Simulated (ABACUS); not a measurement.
# SiOs (Pm-3m) in ABACUS: equation of state

Aim: energy against volume of SiOs in PBE, for its equilibrium volume and stiffness.

All numbers are computed with ABACUS 3.10.1; they aren't measurements. Logs are shortened: lines on timing, memory, paths and dates and some standing lists are left out, and cuts for length are marked.

## 1. Starting point

Symmetry: Pm-3m, No. 221, cubic system. Conventional cell: a = 2.938 Å, b = 2.938 Å, c = 2.938 Å, α = 90.00°, β = 90.00°, γ = 90.00°. Os (site symmetry m-3m) is surrounded by 8 Si at 2.54 Å. Around Si (site symmetry m-3m) lie 8 Os at 2.54 Å.

The cell comes from a database or a generator and needn't be the stable form of this composition.

## 2. Equation of state, PBE, 11.92 Å³/atom (volume scaled by 0.94)

Input file INPUT:

```
INPUT_PARAMETERS
suffix              SiOs
calculation         scf
basis_type          pw
pseudo_dir          ./
symmetry            1
dft_functional      pbe
ecutwfc             74
pseudo_rcut         10
nspin               1
nbands              14
ks_solver           dav
smearing_method     fd
smearing_sigma      0.00367493
scf_thr             1e-08
scf_nmax            100
mixing_type         broyden
mixing_beta         0.7
cal_force           1
cal_stress          1
kpar                4
```

Input file STRU:

```
ATOMIC_SPECIES
Os 190.2300 Os.upf
Si 28.0850 Si.upf

LATTICE_CONSTANT
1.8897261246

LATTICE_VECTORS
2.8778172947 0.0000000000 0.0000000000
0.0000000000 2.8778172947 0.0000000000
0.0000000000 0.0000000000 2.8778172947

ATOMIC_POSITIONS
Direct

Os
0.0
1
0.0000000000 0.0000000000 0.0000000000 1 1 1

Si
0.0
1
0.5000000000 0.5000000000 0.5000000000 1 1 1
```

Input file KPT:

```
K_POINTS
0
Gamma
9 9 9 0 0 0
```

Potentials or basis: PseudoDojo NC SR 0.4.1 PBE standard, plane waves.

Launch:

```sh
$ OMP_NUM_THREADS=1 mpirun -np 4 abacus > log
```

running log:

```text
ABACUS v3.10.1

               Atomic-orbital Based Ab-initio Computation at UStc

 ------------------------------------------------------------------------------------

 READING GENERAL INFORMATION
                           global_out_dir = OUT.SiOs/
                           global_in_card = INPUT
                               pseudo_dir = ./
                              orbital_dir =
                                    DSIZE = 4
                                    GSIZE = 1

 READING UNITCELL INFORMATION
                                    ntype = 2
                  lattice constant (Bohr) = 1.88973
              lattice constant (Angstrom) = 1

 READING ATOM TYPE 1
                               atom label = Os
                      L=0, number of zeta = 1
                      L=1, number of zeta = 1
                      L=2, number of zeta = 1
             number of atom for this type = 1

 READING ATOM TYPE 2
                               atom label = Si
                      L=0, number of zeta = 1
                      L=1, number of zeta = 1
                      L=2, number of zeta = 1
             number of atom for this type = 1

                        TOTAL ATOM NUMBER = 2
DIRECT COORDINATES
    atom                   x                   y                   z     mag                  vx                  vy                  vz
taud_Os1            0.0000000000        0.0000000000        0.0000000000  0.0000        0.0000000000        0.0000000000        0.0000000000
taud_Si1            0.5000000000        0.5000000000        0.5000000000  0.0000        0.0000000000        0.0000000000        0.0000000000

                          Volume (Bohr^3) = 160.837
                             Volume (A^3) = 23.8336

 Lattice vectors: (Cartesian coordinate: in unit of a_0)
             +2.87782                  +0                  +0
                   +0            +2.87782                  +0
                   +0                  +0            +2.87782
 Reciprocal vectors: (Cartesian coordinate: in unit of 2 pi/a_0)
            +0.347486                  -0                  +0
                   -0           +0.347486                  -0
                   +0                  -0           +0.347486
 The esolver type has been set to : ksdft_pw

                PAO radial cut off (Bohr) = 10

 Read in pseudopotential file is Os.upf
                     pseudopotential type = NC
          exchange-correlation functional = PBE
                 nonlocal core correction = 1
                        valence electrons = 16
                                     lmax = 3
                           number of zeta = 4
                     number of projectors = 8
                           L of projector = 0
                           L of projector = 0
                           L of projector = 1
                           L of projector = 1
                           L of projector = 2
[... 203 lines left out ...]

 -------------------------------------------
 SELF-CONSISTENT
 -------------------------------------------
                                 init_chg = atomic

 PW ALGORITHM --------------- ION=   1  ELEC=   1--------------------------------
 Notice: Threshold on eigenvalues was too large.
 hsover_error=0.2 > DRHO=0.023318
 Origin diag ethr = 0.01
 New diag ethr = 0.00011659

 Density error is 0.0227702003394
                          Error Threshold = 0.000116589972665
----------------------------------------------------------
     Energy           Rydberg                 eV
----------------------------------------------------------
 E_KohnSham     -210.8762337199      -2869.1183513710
 E_Harris       -211.3724464098      -2875.8696713733
 E_Fermi        1.6762332103         22.8063228369
----------------------------------------------------------
[... 51 lines left out ...]
 Density error is 1.28769128713e-09
                          Error Threshold = 4.00484149299e-10
----------------------------------------------------------
     Energy           Rydberg                 eV
----------------------------------------------------------
 E_KohnSham     -210.8778390179      -2869.1401925702
 E_KS(sigma->0) -210.8776932633      -2869.1382094776
 E_Harris       -210.8778901101      -2869.1408877151
 E_band         -4.5020241451        -61.2531809067
 E_one_elec     -38.2487147832       -520.4004622289
 E_Hartree      33.0011253553        449.0033452448
 E_xc           -44.8453589639       -610.1524107646
 E_Ewald        -160.7845991170      -2187.5866986364
 E_entropy(-TS) -0.0002915091        -0.0039661852
 E_descf        0.0000000000         0.0000000000
 E_exx          0.0000000000         0.0000000000
 E_Fermi        1.6689703405         22.7075064233
----------------------------------------------------------

 charge density convergence is achieved
 final etot is -2869.1401926 eV
 EFERMI = 22.707506423 eV

 STATE ENERGY(eV) AND OCCUPATIONS    NSPIN == 1
 1/9 kpoint (Cartesian) = 0.0000 0.0000 0.0000 (1743 pws)
       1       -63.8756     0.00274348
       2       -23.2111     0.00274348
       3       -23.2111     0.00274348
       4       -23.2111     0.00274348
       5        7.74231     0.00274348
       6        16.3547     0.00274348
       7        16.3547     0.00274348
       8        21.9005     0.00274348
       9        21.9005     0.00274348
      10        21.9005     0.00274348
      11        24.7827    2.59008e-21
      12        24.7827    2.59008e-21
      13        24.7827    2.59008e-21
      14        32.9015        0.00000
[... 66 lines left out ...]
       1       -63.8720      0.0329218
       2       -23.2509      0.0329218
       3       -23.2471      0.0329218
       4       -23.2038      0.0329218
       5        8.28682      0.0329218
       6        16.5087      0.0329218
       7        16.5214      0.0329218
       8        20.4586      0.0329218
       9        21.0095      0.0329218
      10        21.6016      0.0329218
      11        24.5734    2.04601e-18
      12        25.0591    1.23651e-22
      13        26.4057    2.48721e-34
      14        31.6095    1.56850e-79

[... levels at 3 further k points ...]

------------------------------------------------------------------------------------------
 TOTAL-FORCE (eV/Angstrom)
------------------------------------------------------------------------------------------
                       Os1         0.0000000000         0.0000000000         0.0000000000
                       Si1         0.0000000000         0.0000000000         0.0000000000
------------------------------------------------------------------------------------------

----------------------------------------------------------------
 TOTAL-STRESS (KBAR)
----------------------------------------------------------------
       290.4071402130         0.0000000000        -0.0000000000
         0.0000000000       290.4071402130         0.0000000000
        -0.0000000000         0.0000000000       290.4071402130
----------------------------------------------------------------
 TOTAL-PRESSURE: 290.407140 KBAR

 --------------------------------------------
 !FINAL_ETOT_IS -2869.1401925701525215 eV
 --------------------------------------------
```

stdout:

```text
ABACUS v3.10.1

               Atomic-orbital Based Ab-initio Computation at UStc

%%%%%%%%%%%%%%%%%%%%%%%%%%%%%%%%%%%%%%%%%%%%%%%%%%%%%%%%%%%%%%%%%%%%%%%%%%%%%%%%%%%%%%%%%%%%%%%%%%%%%%%%%
 Warning: the number of valence electrons in pseudopotential > 8 for Os: [Xe] 4f14 5d6 6s2
[... 32 lines left out ...]
 TOTAL-STRESS (KBAR)
----------------------------------------------------------------
       290.4071402130         0.0000000000        -0.0000000000
         0.0000000000       290.4071402130         0.0000000000
        -0.0000000000         0.0000000000       290.4071402130
----------------------------------------------------------------
 TOTAL-PRESSURE: 290.407140 KBAR
```

It took 2.9 s on 4 MPI ranks of Intel Xeon Platinum 8488C (Sapphire Rapids), shared host; peak memory 0.28 GiB.

Results:

```
Free energy            : -2869.1402 eV
Pressure               : 29.0 GPa
Band gap on the k mesh : none (metal or under the smearing width)
```

## 3. Equation of state, PBE, 12.17 Å³/atom (volume scaled by 0.96)

INPUT is that of step 2.

Changes to STRU since step 2:

```diff
@@ -8,5 +8,5 @@
 LATTICE_VECTORS
-2.8778172947 0.0000000000 0.0000000000
-0.0000000000 2.8778172947 0.0000000000
-0.0000000000 0.0000000000 2.8778172947
+2.8980842815 0.0000000000 0.0000000000
+0.0000000000 2.8980842815 0.0000000000
+0.0000000000 0.0000000000 2.8980842815
```

KPT is that of step 2.

Potentials or basis: PseudoDojo NC SR 0.4.1 PBE standard, plane waves.

Launch:

```sh
$ OMP_NUM_THREADS=1 mpirun -np 4 abacus > log
```

Run time: 3 s. Hardware: 4 MPI ranks of Intel Xeon Platinum 8488C (Sapphire Rapids), shared host; peak memory 0.28 GiB.

It converged, with:

* Free energy: -2869.2185 eV
* Pressure: 20.6 GPa
* Band gap on the k mesh: none (metal or under the smearing width)

## 4. Equation of state, PBE, 12.42 Å³/atom (volume scaled by 0.98)

INPUT is that of step 3.

Changes to STRU since step 3:

```diff
@@ -8,5 +8,5 @@
 LATTICE_VECTORS
-2.8980842815 0.0000000000 0.0000000000
-0.0000000000 2.8980842815 0.0000000000
-0.0000000000 0.0000000000 2.8980842815
+2.9180717012 0.0000000000 0.0000000000
+0.0000000000 2.9180717012 0.0000000000
+0.0000000000 0.0000000000 2.9180717012
```

KPT is that of step 3.

Launch:

```sh
$ OMP_NUM_THREADS=1 mpirun -np 4 abacus > log
```

Wall time 2.1 s (4 MPI ranks of Intel Xeon Platinum 8488C (Sapphire Rapids), shared host); peak memory 0.28 GiB.

It converged, with:

| Item | Value |
| --- | --- |
| Free energy | -2869.2715 eV |
| Pressure | 13.0 GPa |
| Band gap on the k mesh | none (metal or under the smearing width) |

## 5. Equation of state, PBE, 12.68 Å³/atom

INPUT is that of step 4.

Changes to STRU since step 4:

```diff
@@ -8,5 +8,5 @@
 LATTICE_VECTORS
-2.9180717012 0.0000000000 0.0000000000
-0.0000000000 2.9180717012 0.0000000000
-0.0000000000 0.0000000000 2.9180717012
+2.9377890000 0.0000000000 0.0000000000
+0.0000000000 2.9377890000 0.0000000000
+0.0000000000 0.0000000000 2.9377890000
```

KPT is that of step 4.

Launch:

```sh
$ OMP_NUM_THREADS=1 mpirun -np 4 abacus > log
```

It took 2.1 s on 4 MPI ranks of Intel Xeon Platinum 8488C (Sapphire Rapids), shared host; peak memory 0.28 GiB.

The run converged. Its results:

```yaml
Free_energy: -2869.3019 eV
Pressure: 6.3 GPa
Band_gap_on_the_k_mesh: none (metal or under the smearing width)
```

## 6. Equation of state, PBE, 12.93 Å³/atom (volume scaled by 1.02)

INPUT is that of step 5.

Changes to STRU since step 5:

```diff
@@ -8,5 +8,5 @@
 LATTICE_VECTORS
-2.9377890000 0.0000000000 0.0000000000
-0.0000000000 2.9377890000 0.0000000000
-0.0000000000 0.0000000000 2.9377890000
+2.9572451233 0.0000000000 0.0000000000
+0.0000000000 2.9572451233 0.0000000000
+0.0000000000 0.0000000000 2.9572451233
```

KPT is that of step 5.

Potentials or basis: PseudoDojo NC SR 0.4.1 PBE standard, plane waves.

Launch:

```sh
$ OMP_NUM_THREADS=1 mpirun -np 4 abacus > log
```

Run time: 2.1 s. Hardware: 4 MPI ranks of Intel Xeon Platinum 8488C (Sapphire Rapids), shared host; peak memory 0.28 GiB.

It converged, with:

```yaml
Free_energy: -2869.3120 eV
Pressure: 0.2 GPa
Band_gap_on_the_k_mesh: none (metal or under the smearing width)
```

## 7. Equation of state, PBE, 13.18 Å³/atom (volume scaled by 1.04)

INPUT is that of step 6.

Changes to STRU since step 6:

```diff
@@ -8,5 +8,5 @@
 LATTICE_VECTORS
-2.9572451233 0.0000000000 0.0000000000
-0.0000000000 2.9572451233 0.0000000000
-0.0000000000 0.0000000000 2.9572451233
+2.9764485518 0.0000000000 0.0000000000
+0.0000000000 2.9764485518 0.0000000000
+0.0000000000 0.0000000000 2.9764485518
```

KPT is that of step 6.

Launch:

```sh
$ OMP_NUM_THREADS=1 mpirun -np 4 abacus > log
```

It took 2.2 s on 4 MPI ranks of Intel Xeon Platinum 8488C (Sapphire Rapids), shared host; peak memory 0.28 GiB.

Results (log left out):

```yaml
Free_energy: -2869.3042 eV
Pressure: -5.1 GPa
Band_gap_on_the_k_mesh: none (metal or under the smearing width)
```

## 8. Equation of state, PBE, 13.44 Å³/atom (volume scaled by 1.06)

INPUT is that of step 7.

Changes to STRU since step 7:

```diff
@@ -8,5 +8,5 @@
 LATTICE_VECTORS
-2.9764485518 0.0000000000 0.0000000000
-0.0000000000 2.9764485518 0.0000000000
-0.0000000000 0.0000000000 2.9764485518
+2.9954073340 0.0000000000 0.0000000000
+0.0000000000 2.9954073340 0.0000000000
+0.0000000000 0.0000000000 2.9954073340
```

KPT is that of step 7.

Launch:

```sh
$ OMP_NUM_THREADS=1 mpirun -np 4 abacus > log
```

Wall time 2.4 s (4 MPI ranks of Intel Xeon Platinum 8488C (Sapphire Rapids), shared host); peak memory 0.28 GiB.

Results (log left out):

| Quantity | Value |
| --- | --- |
| Free energy | -2869.2805 eV |
| Pressure | -9.8 GPa |
| Band gap on the k mesh | none (metal or under the smearing width) |

## 9. Equation of state, PBE

Potentials or basis: PseudoDojo NC SR 0.4.1 PBE standard, plane waves.

This step only gathers the single runs of the series.

Results:

| Property | Result |
| --- | --- |
| Equilibrium volume | 12.94 Å³/atom |
| Bulk modulus | 287 GPa |
| Pressure derivative of the bulk modulus | 5.0 |

Energy against volume, from the lowest point:
```csv
volume (Å³/atom),energy (meV/atom)
11.917,85.89
12.170,46.72
12.424,20.22
12.677,5.05
12.931,0.00
13.185,3.91
13.438,15.74
```
